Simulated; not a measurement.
A plane-wave DFT run (scalar-relativistic PAW potentials unless the input names others): input and command.

```yaml
crystal:
  lattice:
    - [2.4749725348, 1.4289589528, 4.4353656375]
    - [-2.4750345267, 1.4289334642, 4.4354084417]
    - [-5.30697e-05, -2.8579189781, 4.4353955968]
  atoms:
    - { symbol: Ga, position: [0.3442374359, 0.3442394498, 0.3442391839] }
    - { symbol: Ga, position: [0.0557649134, 0.0557642387, 0.0557586065] }
    - { symbol: Ga, position: [0.5557609507, 0.5557618944, 0.5557605898] }
    - { symbol: Ga, position: [0.8442398854, 0.8442365939, 0.844239073] }
    - { symbol: O, position: [0.6472136403, 0.9499964135, 0.252788673] }
    - { symbol: O, position: [0.2527823286, 0.6472138565, 0.9500032896] }
    - { symbol: O, position: [0.9499983724, 0.2527870581, 0.6472117809] }
    - { symbol: O, position: [0.4500029348, 0.147207033, 0.7527949537] }
    - { symbol: O, position: [0.7527906992, 0.4500038011, 0.1472028578] }
    - { symbol: O, position: [0.1472088394, 0.752789661, 0.4500009921] }
basis:
  ecutwfc: 420
kpoints:
  mp_grid: { grid: [6, 6, 6] }
hamiltonian:
  xc: lda
scf:
  occupations: { method: gaussian, width: 0.05 }
output:
  forces: true
  eigenvalues: true
  stress: true
total_charge: -1
```

```bash
dft run input.yaml --threads 2 --pin off --max-ram 5120MiB --backend cpu --events-out ev --progress --plain --runs-dir out
```

Abridged log:
```
Warning: the atoms were moved onto the symmetric positions of the space group found under crystal.symmetry.tolerance 1.0e-5 (fractional; ...
Warning: 10 symmetry operations that the atoms keep within the bar at which the run's group was sought (crystal.symmetry.tolerance 1.0e-5, or twice it) were not taken beside the 2 unitary ones that the detection took (of a slab, those that keep its plane). ...
Basis set: ecut = 420 eV, 1839 PW (Γ)
Bands: 55, of which v1, the nominal top of the filled ones, is band 45 counted from 1 (44 counted from 0)
Symmetry: 2 space group operations
k-points: 112 of 216
SCF iter   1: F=—  HF=-18150.289159 eV  |F-HF|=—  |Δ(HF+E_count)|=         —  Δρ=6.63e-2  dr2=1.96e0  ethr=1.77e-3  ⟨swp⟩=5.9  Hψ=22297  notcnv=0  defer=42
SCF iter   2: F=—  HF=-18150.064061 eV  |F-HF|=—  |Δ(HF+E_count)|=   2.25e-1  Δρ=3.81e-2  dr2=7.43e-1  ethr=1.77e-3  ⟨swp⟩=3.0  Hψ=13450  notcnv=0  defer=518
SCF iter   3: F=—  HF=-18149.393156 eV  |F-HF|=—  |Δ(HF+E_count)|=   6.71e-1  Δρ=8.29e-3  dr2=2.43e-2  ethr=8.35e-4  ⟨swp⟩=3.0  Hψ=11233  notcnv=0  defer=518
SCF iter   4: F=—  HF=-18149.383307 eV  |F-HF|=—  |Δ(HF+E_count)|=   9.85e-3  Δρ=2.23e-3  dr2=1.97e-3  ethr=2.73e-5  ⟨swp⟩=2.0  Hψ=10631  notcnv=0  defer=406
automatic band count: iteration 4 solves 54 bands in place of 55: the levels show a gap, and the empty bands left out lie too high to hold charge; the band table lists the bands solved (type scf.n_extra_bands for more)
SCF iter   5: F=—  HF=-18149.385025 eV  |F-HF|=—  |Δ(HF+E_count)|=   1.72e-3  Δρ=7.60e-4  dr2=2.56e-4  ethr=2.22e-6  ⟨swp⟩=2.0  Hψ=9577  notcnv=0  defer=406
SCF iter   6: F=—  HF=-18149.385158 eV  |F-HF|=—  |Δ(HF+E_count)|=   1.33e-4  Δρ=9.01e-5  dr2=9.98e-6  ethr=2.88e-7  ⟨swp⟩=2.1  Hψ=7906  notcnv=0  defer=406
SCF iter   7: F=—  HF=-18149.385157 eV  |F-HF|=—  |Δ(HF+E_count)|=   4.69e-7  Δρ=2.07e-5  dr2=3.91e-7  ethr=1.12e-8  ⟨swp⟩=2.4  Hψ=10706  notcnv=0  defer=406
SCF iter   8: F=-18149.385157 eV  HF=-18149.385157 eV  |F-HF|=8.65e-9  |Δ(HF+E_count)|=   3.20e-8  Δρ=4.47e-6  dr2=1.56e-8  ethr=1.12e-10  ⟨swp⟩=10.0  Hψ=25970  notcnv=0
SCF 1 converged in 8 iterations: F = -18149.385157 eV  dr2 = 1.56e-8
SCF converged after 8 iterations
Free energy (F): -18149.385157 eV
Harris-Foulkes:  -18149.385157 eV  (|F-HF|=8.65e-9)
Internal energy: -18149.382949 eV  (E = F + TS)
E sigma→0 (E₀):  -18149.384053 eV
Entropy (-TS):   -0.002208 eV (-0.221 meV/atom)
Fermi energy:    15.336072 eV
--- Forces (eV/Å), atoms counted from 1 ---
  atom   1  Ga     0.00025653     0.00009239    -0.05702266
  atom   2  Ga    -0.00025653    -0.00009239     0.05702266
  atom   3  Ga    -0.00021904    -0.00009595     0.05698221
  atom   4  Ga     0.00021904     0.00009595    -0.05698221
  atom   5  O     -0.01463882    -0.02480105     0.00013458
  atom   6  O      0.02895797     0.00023660    -0.00008822
  atom   7  O     -0.01425142     0.02487779     0.00017273
  atom   8  O      0.01425142    -0.02487779    -0.00017273
  atom   9  O      0.01463882     0.02480105    -0.00013458
  atom  10  O     -0.02895797    -0.00023660     0.00008822
--- Stress (GPa, compression-positive) ---
       12.927811      -0.001335       0.002088
       -0.001335      12.926256       0.000586
        0.002088       0.000586      10.885416
  P = ⅓ Tr σ = 12.2465 GPa (122.465 kbar)
```

Apart from outputs, empty bands and the relaxation, which only the reference makes, the input differs from a reference run on usual settings in total_charge: not typed → -1. The reference, at the same geometry, ended its own course with pressure -0.02 GPa, largest force 0.001 eV/Å, gap on the mesh 3.04 eV. This run converged in 8 SCF iterations with a total energy on another zero, pressure 12.25 GPa (with the neutralising background of the charged cell), largest force 0.057 eV/Å, no gap on the mesh.

The run took 12 s on 2 threads of Intel(R) Xeon(R) Platinum 8488C (Sapphire Rapids) (shared host), peak memory 0.73 GiB.